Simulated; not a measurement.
Input and command of a plane-wave DFT calculation:

```yaml
crystal:
  lattice:
    - [4.9411330687, -1.8247457718, 0.0069490562]
    - [4.9411330687, 1.8247457718, 0.0069490562]
    - [-4.0838028937, 0.0, 7.3527826754]
  atoms:
    - { symbol: Nb, position: [0.8404092306, 0.8404092306, 0.7996352433] }
    - { symbol: Nb, position: [0.1595907694, 0.1595907694, 0.2003647567] }
    - { symbol: Sb, position: [0.5968822521, 0.5968822521, 0.8997961652] }
    - { symbol: Sb, position: [0.4031177479, 0.4031177479, 0.1002038348] }
    - { symbol: Sb, position: [0.1339083509, 0.1339083509, 0.5259732096] }
    - { symbol: Sb, position: [0.8660916491, 0.8660916491, 0.4740267904] }
basis:
  ecutwfc: 420
kpoints:
  mp_grid: { grid: [6, 6, 4] }
hamiltonian:
  xc: pbe
scf:
  occupations: { method: gaussian, width: 0.1 }
output:
  forces: true
  stress: true
  eigenvalues: true
```

```bash
dft run input.yaml --threads 2 --pin off --max-ram 5120MiB --backend cpu --events-out ev --progress --plain --runs-dir out
```

Processor: Intel(R) Xeon(R) Processor @ 2.50GHz (Skylake/Cascade Lake), 2 threads, on a host shared with other jobs.

**Question.** How long does it run, and how much memory does it take?

**Answer.** About 20 s on 2 threads of Intel(R) Xeon(R) Processor @ 2.50GHz (Skylake/Cascade Lake), with other jobs on the host, peak memory 0.59 GiB. It solves 52 bands at 47 k points (the mesh reduced by the symmetry that the task leaves, which can be less than the crystal's) with about 2587 plane waves, in 7 SCF iterations.
